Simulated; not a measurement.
## CuSe, one structure, two calculations

Cell: a computed structure from the Materials Project (it need not be an observed phase), taken as it stands.

Space group P6_3/mmc (No. 194); a = 4.0208, c = 17.4846 Å, γ = 120.00°.

| site | Wyckoff | site symmetry | x | y | z |
| --- | --- | --- | --- | --- | --- |
| Cu1 | 2d | -6m2 | 0.6667 | 0.3333 | 0.2500 |
| Cu3 | 4f | 3m. | 0.6667 | 0.3333 | 0.6077 |
| Se7 | 2c | -6m2 | 0.6667 | 0.3333 | 0.7500 |
| Se9 | 4e | 3m. | 0.0000 | 0.0000 | 0.5695 |

One atom of each set is listed.

First run. Computed with an electronic-structure code: DFT, PBE, plane waves and PAW, scalar-relativistic, collinear spin, 420 eV cutoff, Γ-centred 8×8×2 k-points, Fermi–Dirac smearing 0.02 eV. Start moments as typed (μB): 1 on each Cu, none on the rest.

| site | V_zz (10²¹ V/m²) | η |
| --- | --- | --- |
| Cu1 | 3.32 | 0.00 |
| Cu3 | 0.067 | 0.00 |
| Se7 | 1.46 | 0.00 |
| Se9 | 39.1 | 0.00 |

Second run. The same atoms and settings, except that the mesh is 10×10×2 and the Fermi–Dirac smearing is 0.05 eV.

(1) What does the second run give?

Results:

(1) 

| site | V_zz | η | change of V_zz |
| --- | --- | --- | --- |
| Cu1 | 3.16 | 0.00 | -0.16 |
| Cu3 | 0.34 | 0.00 | +0.27 |
| Se7 | 1.07 | 0.00 | -0.39 |
| Se9 | 39.1 | 0.00 | +0.08 |

The largest change of V_zz is on Se7, from 1.46 to 1.07. In per cent, |V_zz| changes by -5 on Cu, 0 on Se (all sites that start above 2).

The start moments die out, and the run ends without spin.

Timing: of two timed runs behind this (inputs of 12 atoms), the shorter took 49 s of wall time and the longer 71 s, on 4 threads of Arm Neoverse V1. Launch command: `dft run input.yaml --threads 4 --pin off --max-ram 8192MiB --backend cpu --events-out ev --progress --plain --runs-dir out`. The hosts were shared, and the program was a development build.
